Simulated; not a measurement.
# ScTe — ⁴⁵Sc nuclear quadrupole resonance

Cell: an entry of the Crystallography Open Database (COD; perhaps a calculated or model structure), whose atoms a relaxation with PBE at fixed cell left in place.

```
Sc Te
1.0
     4.12200    0.00000    0.00000
    -2.06100    3.56976    0.00000
     0.00000    0.00000    6.73500
Sc Te
2 2
Direct
  0.00000 0.00000 0.00000
  0.00000 0.00000 0.50000
  0.33333 0.66667 0.25000
  0.66667 0.33333 0.75000
```

Sites (sets of like atoms) are named by element and the number of their first atom in this list.

Computed with an electronic-structure code: DFT, PBE, plane waves and PAW (field gradients read without the response of the frozen cores, which leaves them typically 4 to 6 % off), scalar-relativistic, 420 eV cutoff, Γ-centred 8×8×4 k-points, Fermi–Dirac smearing 0.05 eV.

⁴⁵Sc: I = 7/2, Q = -220.0 mb (year-2017 value). Static lattice, zero field.

(1) At which frequencies do the ⁴⁵Sc NQR lines lie?

Answers

(1) For I = 7/2 and η = 0 the lines are |C_Q|/14 times 1, 2 and 3; η shifts the lowest up most.

| site | atoms | V_zz (10²¹ V/m²) | C_Q (MHz) | η | line frequencies (MHz) |
| --- | --- | --- | --- | --- | --- |
| Sc | 1, 2 | -2.93 | 15.6 | 0.00 | 1.11, 2.23, 3.34 |

An axis of threefold or higher order runs through Sc, so V_zz lies along it and η is zero.

With no gap above 0.1 eV, as in a metal, the gradients converge slowly in k; expect changes of a tenth or more on a denser mesh. Without spin–orbit coupling the gradients at and beside Te can be off by some per cent, at some sites by more.

The run behind this (4 atoms in its input) needed 4.9 s on one thread of Intel Xeon 6975P-C (Granite Rapids), with a peak memory of 0.44 GiB. Command: `dft run input.yaml --threads 1 --pin off --max-ram 3072MiB --backend cpu --events-out ev --progress --plain --runs-dir out`. The host was shared, so the time is rough. The program was a development build.
